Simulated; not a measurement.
# SnPbS2 (010): surface energy and levels

This session takes SnPbS2 and sets out to compute energy, relaxation and work function or band edges of the (010) face.

Program: an electronic-structure code. Level of theory: DFT PBEsol, scalar-relativistic, plane waves, PAW. These are calculated values, not measurements.

2 further runs of the same task are left out: 2 set aside as unsound or not needed.

**1. The system as given**

The structure is orthorhombic, space group Pmc2_1 (No. 26). Conventional cell: a = 4.064 Å, b = 4.223 Å, c = 11.351 Å, α = 90.00°, β = 90.00°, γ = 90.00°. Around Sn (site symmetry m) lie 3 S at 2.56 to 2.67 Å. Pb (site symmetry m) is surrounded by 5 S at 2.81 to 3.12 Å. Around S (site symmetry m) lie 2 Sn at 2.67 Å and 1 Pb at 2.81 Å. S (site symmetry m) has 1 Sn at 2.56 Å and 4 Pb at 2.81 to 3.12 Å as nearest neighbours.

Coordinates:

```
Sn Pb S
1.0
     4.06359    0.00000    0.00000
     0.00000    4.22305    0.00000
     0.00000    0.00000   11.35147
Sn Pb S
2 2 4
Direct
  0.50000 0.36812 0.37494
  0.50000 0.63188 0.87494
  0.00000 0.14704 0.61440
  0.00000 0.85296 0.11440
  0.00000 0.22295 0.86010
  0.00000 0.77705 0.36010
  0.50000 0.30197 0.15057
  0.50000 0.69803 0.65057
```

It goes back to an entry of the Materials Project, which need not be the stable form.

It is the result of an earlier relaxation at this level (volume 24.35 Å³/atom; gap on the mesh: 0.76 eV).

**2. The (010) slab**

Miller indices refer to the conventional cell of the relaxed bulk, Pmc2_1 (No. 26): a = 4.064 Å, b = 4.223 Å, c = 11.351 Å, α = 90.00°, β = 90.00°, γ = 90.00°.

The slab is a (010) slab, 7.2 Å thick as cut, with 15 Å of vacuum; its outer planes are Pb (top) and Pb (bottom).

The slab as cut. Its planes from the bottom up:

| plane | atoms per cell | height over the lowest (Å) |
| --- | --- | --- |
| 1 | SnPbS2 | 0.00 |
| 2 | SnPbS2 | 2.03 |
| 3 | SnPbS2 | 4.22 |
| 4 | SnPbS2 | 6.25 |

**3. Single point on the unrelaxed (010) slab**

The cell repeats along c, and a dipole correction in the vacuum removes the field between the copies.

Input file input.yaml:

```yaml
crystal:
  lattice:
    - [4.0635940362, 0.0, 0.0]
    - [0.0, 11.3514699573, 0.0]
    - [0.0, 0.0, 22.2041551887]
  atoms:
    - { symbol: Pb, position: [0.0, 0.6143968801, 0.3377746163] }
    - { symbol: S, position: [0.0, 0.8600970332, 0.3522114824] }
    - { symbol: S, position: [0.5, 0.1505665101, 0.3672400921] }
    - { symbol: Sn, position: [0.5, 0.3749405765, 0.3798218697] }
    - { symbol: Sn, position: [0.5, 0.8749405765, 0.429986052] }
    - { symbol: S, position: [0.5, 0.6505665101, 0.4425678296] }
    - { symbol: S, position: [0.0, 0.3600970332, 0.4575964393] }
    - { symbol: Pb, position: [0.0, 0.1143968801, 0.4720333054] }
    - { symbol: Pb, position: [0.0, 0.6143968801, 0.5279666946] }
    - { symbol: S, position: [0.0, 0.8600970332, 0.5424035607] }
    - { symbol: S, position: [0.5, 0.1505665101, 0.5574321704] }
    - { symbol: Sn, position: [0.5, 0.3749405765, 0.570013948] }
    - { symbol: Sn, position: [0.5, 0.8749405765, 0.6201781303] }
    - { symbol: S, position: [0.5, 0.6505665101, 0.6327599079] }
    - { symbol: S, position: [0.0, 0.3600970332, 0.6477885176] }
    - { symbol: Pb, position: [0.0, 0.1143968801, 0.6622253837] }
basis:
  ecutwfc: 420
kpoints:
  mp_grid: { grid: [7, 3, 1] }
hamiltonian:
  xc: pbesol
scf:
  occupations: { method: gaussian, width: 0.05 }
output:
  forces: true
  stress: true
  eigenvalues: true
  write_density: true
  write_potential: true
  elf: true
  volumetric_format: npy
efield:
  axis: 3
  dipole_correction: true
```

Run with:

```console
> dft run input.yaml --threads 2 --pin off --max-ram 5120MiB --backend cpu --events-out ev --progress --plain --runs-dir out
```

Log, shortened:

```text
Warning: RAYON_NUM_THREADS=2 ignored (pool sized by the plan → 2); use --threads N
[...]
Pseudopotentials: kind: paw
Pseudopotential: Pb, paw, valence charge 14, recommended cutoff 420 eV (normal), Pb.paw
Pseudopotential: S, paw, valence charge 6, recommended cutoff 420 eV (normal), S.paw
Pseudopotential: Sn, paw, valence charge 14, recommended cutoff 420 eV (normal), Sn.paw
Functional definition: PBEsol
[...]
Crystal: 16 atoms, lattice volume = 1024.228 Å³
Basis set: ecut = 420 eV, 19987 PW (Γ), exchange–correlation on 60×160×300 points (8 copies of the dense FFT grid, shifted against one another)
Bands: 96, of which v1, the nominal top of the filled ones, is band 80 counted from 1 (79 counted from 0)
Symmetry: 2 space group operations
k-points: 8 of 21 (time reversal used)
[...]
SCF iter   1: F=—  HF=-77901.521492 eV  |F-HF|=—  |Δ(HF+E_count)|=         —  Δρ=2.71e-3  dr2=2.22e-1  ethr=1.77e-3  p=0.000 e·Å  D=5.21e-14 V/Å  ΔV_dip=-0.00 eV  dr2_dipole=1.08e-7  V_vac-E_F(+/−)=4.53/4.53 eV  ⟨swp⟩=6.9  Hψ=3300  notcnv=0  defer=13
[...]
SCF iter   9: F=-77901.478706 eV  HF=-77901.478706 eV  |F-HF|=2.85e-8  |Δ(HF+E_count)|=   9.79e-8  Δρ=1.09e-6  dr2=2.22e-8  ethr=6.25e-11  p=0.000 e·Å  D=3.68e-8 V/Å  ΔV_dip=-0.00 eV  dr2_dipole=1.05e-12  V_vac-E_F(+/−)=4.46/4.46 eV  ⟨swp⟩=19.9  Hψ=6873  notcnv=0
[...]
SCF converged after 9 iterations
Free energy (F): -77901.478706 eV
[...]
E sigma→0 (E₀):  -77901.475630 eV
Entropy (-TS):   -0.006152 eV (-0.384 meV/atom)
Fermi energy:    0.421673 eV
Dipole field:    D = -0.000001 V/Å  (p = -0.000003 e·Å, saw-weighted, corrected)
Work function:   Φ+ = 4.4639 eV   Φ− = 4.4638 eV
Levels:          The Fermi level and band energies are counted from a zero that moves with the ramp; work functions are not
[...]
--- Forces (eV/Å), atoms counted from 1 ---
  atom   1  Pb     0.00000000     0.90701132     1.29830323
  atom   2  S     -0.00000000    -0.65925687     0.10021845
  atom   3  S      0.00000000     0.80797355     0.71753324
  atom   4  Sn    -0.00000000    -1.49417629     0.41372687
  atom   5  Sn     0.00000000     0.41813328    -0.59389541
  atom   6  S     -0.00000000    -0.50499327    -1.26113710
  atom   7  S      0.00000000     0.61460722    -0.21434306
  atom   8  Pb    -0.00000000    -0.08930426    -1.57349667
[...]
--- Stress (GPa, compression-positive) ---
       -1.051468      -0.000000       0.000000
       -0.000000      -1.368521       0.000000
        0.000000       0.000000      -1.413464
  P = ⅓ Tr σ = -1.2778 GPa (-12.778 kbar)
--- Band table (eV; the first three rows and the last of 8) ---
[...]
```

Wall time 2.2 min (2 threads of Intel Xeon at 2.50GHz (Skylake/Cascade Lake), shared host); peak memory 1.7 GiB.

This gives work function 4.46 eV; gap on the mesh 0.05 eV, too small against the smearing to count.

Density in a lattice plane of the grid's cell (edges 11.35 and 22.20 Å, at 0.000 of the third edge), which holds Pb and S.

Ten even steps from '0' (0.00 e/Å³) to '9' (5.25 e/Å³):
```
000000000000
000000000000
000000000000
000000000000
000000000000
011000000000
095011000000
000000000000
000000063011
042000042000
063011000000
000000000000
000000095011
000000011000
000000000000
000000000000
000000000000
000000000000
000000000000
000000000000
```
Columns run along the first of these edges and rows up along the second, over one cell in 12 and 20 even steps from the bottom left corner. Atoms in the plane (fractional): Pb at (0.61, 0.34), S at (0.86, 0.35), S at (0.36, 0.46), Pb at (0.11, 0.47), Pb at (0.61, 0.53), S at (0.86, 0.54), S at (0.36, 0.65), Pb at (0.11, 0.66).

ELF in the same plane.

Values, 12 rows by 6 columns:
```
0.00 0.00 0.00 0.00 0.00 0.00
0.00 0.00 0.00 0.00 0.00 0.00
0.13 0.19 0.14 0.01 0.00 0.00
0.45 0.23 0.67 0.33 0.02 0.02
0.08 0.07 0.44 0.07 0.20 0.79
0.20 0.41 0.84 0.21 0.42 0.84
0.07 0.20 0.79 0.08 0.07 0.44
0.32 0.02 0.02 0.44 0.23 0.67
0.01 0.00 0.00 0.13 0.19 0.14
0.00 0.00 0.00 0.00 0.00 0.00
0.00 0.00 0.00 0.00 0.00 0.00
0.00 0.00 0.00 0.00 0.00 0.00
```
Columns run along the first of these edges and rows up along the second, over one cell in 6 and 12 even steps from the bottom left corner. Atoms in the plane (fractional): Pb at (0.61, 0.34), S at (0.86, 0.35), S at (0.36, 0.46), Pb at (0.11, 0.47), Pb at (0.61, 0.53), S at (0.86, 0.54), S at (0.36, 0.65), Pb at (0.11, 0.66).

Both are smooth fields of the valence electrons: close to the nuclei they are not physical.

The highest ELF values outside the cores: 0.93 beside S, off the lines to its neighbours, 0.8 Å from S; 0.91 in the shell around S, 0.8 Å from S; 0.89 on the S–Pb line, 0.9 Å from S.

[end of part 1 of 2]
